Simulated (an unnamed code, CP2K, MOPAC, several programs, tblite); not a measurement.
Energy against volume for a 10-atom cell of CsAuBr3 (I4/mmm) from a materials database, at fixed shape and fractional coordinates, computed by several methods (PBE and r2SCAN, where shown, with plane waves in the unnamed code); the cell shown is that of r2SCAN. With free coordinates or axes held, a curve is too stiff, and on another method's shape its minimum isn't the method's own volume. Space group I4/mmm (No. 139), tetragonal; conventional cell a = 7.807 Å, c = 11.486 Å, 35.00 Å³ an atom. Cs is surrounded by 12 Br at 3.93–3.99 Å; Au is surrounded by 4 Br at 2.49 Å; Au is surrounded by 2 Br at 2.44 Å; Br is surrounded by 1 Au at 2.44 Å and 4 Cs at 3.93 Å; Br is surrounded by 1 Au at 2.49 Å and 4 Cs at 3.99 Å. No spin polarisation and no zero-point or thermal motion. Energies count from each curve's lowest point; fits are third-order Birch-Murnaghan.

```cif
data_structure
_symmetry_space_group_name_H-M 'P 1'
_symmetry_Int_Tables_number 1
_cell_length_a 7.9660
_cell_length_b 7.9660
_cell_length_c 7.9660
_cell_angle_alpha 121.318
_cell_angle_beta 121.318
_cell_angle_gamma 87.732
_cell_volume 350.03
loop_
_atom_site_label
_atom_site_type_symbol
_atom_site_fract_x
_atom_site_fract_y
_atom_site_fract_z
_atom_site_occupancy
Cs1 Cs 0.25000 0.75000 0.50000 1
Cs2 Cs 0.75000 0.25000 0.50000 1
Au1 Au 0.00000 0.00000 0.00000 1
Au2 Au 0.50000 0.50000 0.00000 1
Br1 Br 0.28743 0.28743 0.00000 1
Br2 Br 0.22551 0.77449 0.00000 1
Br3 Br 0.71257 0.71257 0.00000 1
Br4 Br 0.22551 0.22551 0.45103 1
Br5 Br 0.77449 0.22551 0.00000 1
Br6 Br 0.77449 0.77449 0.54897 1
```

Task: PBE/DZVP (CP2K), on the shape of the cell shown, gives
```
V (Å³/atom)  E (meV/atom)
     30.803        138.46
     32.903         55.56
     35.003         13.47
     37.103          0.00
     39.203          6.62
```
What equilibrium volume and bulk modulus follow?

Result: V₀ = 37.35 Å³ an atom and B₀ = 26 GPa.

GFN2-xTB (tblite), on the shape of the cell shown, as a cluster of 20 atoms at the zone centre:
```csv
V (Å³/atom),E (meV/atom)
30.803,17.88
32.903,0.41
35.003,0.00
37.103,11.02
39.203,29.99
```
V₀ = 33.99 Å³ an atom and B₀ = 17 GPa.

light PBE (260 eV, its own mesh), on the shape of the cell shown:

| V (Å³/atom) | E (meV/atom) |
| --- | --- |
| 32.203 | 54.82 |
| 33.603 | 22.16 |
| 35.003 | 9.73 |
| 36.403 | 0.00 |
| 37.803 | 5.50 |
| 39.203 | 17.43 |

The points scatter about a smooth fit, as a low cutoff and a light mesh can make them, so no fit is quoted.

Task: PBE, on the shape of its own relaxed cell, gives
```csv
V (Å³/atom),E (meV/atom)
35.025,12.56
36.143,2.95
37.261,0.00
38.379,2.59
39.497,9.77
```
What equilibrium volume and bulk modulus follow?

Result: V₀ = 37.26 Å³ an atom and B₀ = 26 GPa.

PM7 (MOPAC), on the shape of the cell shown, as a cluster of 20 atoms at the zone centre:

| V (Å³/atom) | E (meV/atom) |
| --- | --- |
| 30.803 | 0.00 |
| 32.903 | 55.23 |
| 35.003 | 130.85 |
| 37.103 | 214.61 |
| 39.203 | 301.00 |

The lowest point is an end point, so the minimum isn't bracketed.

Wall time of the runs, where recorded: PBE single point in the unnamed code (11 runs, 10 atoms), 1.6 to 13 s each on 2 threads. They ran on Arm Neoverse V1. The times give a sense of scale. The hosts were shared, so the times are rough. The unnamed code was a development build.
